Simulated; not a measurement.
**Strain response of BaCuGe**

The calculation used an electronic-structure code, DFT PBE, scalar-relativistic, plane waves, PAW. (420 eV cutoff, 12×12×8 k-mesh, Gaussian smearing of 0.10 eV, no spin polarisation)

The relaxed crystal:

```
CELL_PARAMETERS angstrom
4.28127 0.00000 0.00000
-2.14064 3.70769 0.00000
0.00000 0.00000 4.99502
ATOMIC_POSITIONS crystal
Ba 0.00000 0.00000 0.00000
Cu 0.33333 0.66667 0.50000
Ge 0.66667 0.33333 0.50000
```

Deformation: uniaxial strain along c, with the lengths of a and b and the atoms relaxed and the angles held, all within the symmetry that the strain leaves. Energies are extrapolated to zero smearing.

| strain (%) | ΔE (meV/atom) | a (Å) | b (Å) | c (Å) |
| --- | --- | --- | --- | --- |
| -6.0 | 18.5 | 4.354 | 4.354 | 4.695 |
| -4.0 | 8.7 | 4.324 | 4.324 | 4.795 |
| -2.0 | 2.3 | 4.301 | 4.301 | 4.895 |
| +0.0 | 0.0 | 4.281 | 4.281 | 4.995 |
| +2.0 | 2.1 | 4.267 | 4.267 | 5.095 |
| +4.0 | 8.6 | 4.254 | 4.254 | 5.195 |

What stiffness (1/V) d²E/dε² at zero strain does a cubic fit over all points give?

A cubic fit gives (1/V) d²E/dε² = 65 GPa at zero strain (Young's modulus along this axis, angles held).

How does the free axis a answer a small strain?

Between the innermost points its strain is -0.20 times the applied one.

1 further run of this set didn't finish or converge.

Wall times with 3 atoms in the input, where recorded: PBE single point, 16 s; PBE cell relaxation (5 runs), 62 s to 1.9 min each. They ran on one thread (processor not recorded). This isn't a like-for-like benchmark. The program was a development build.
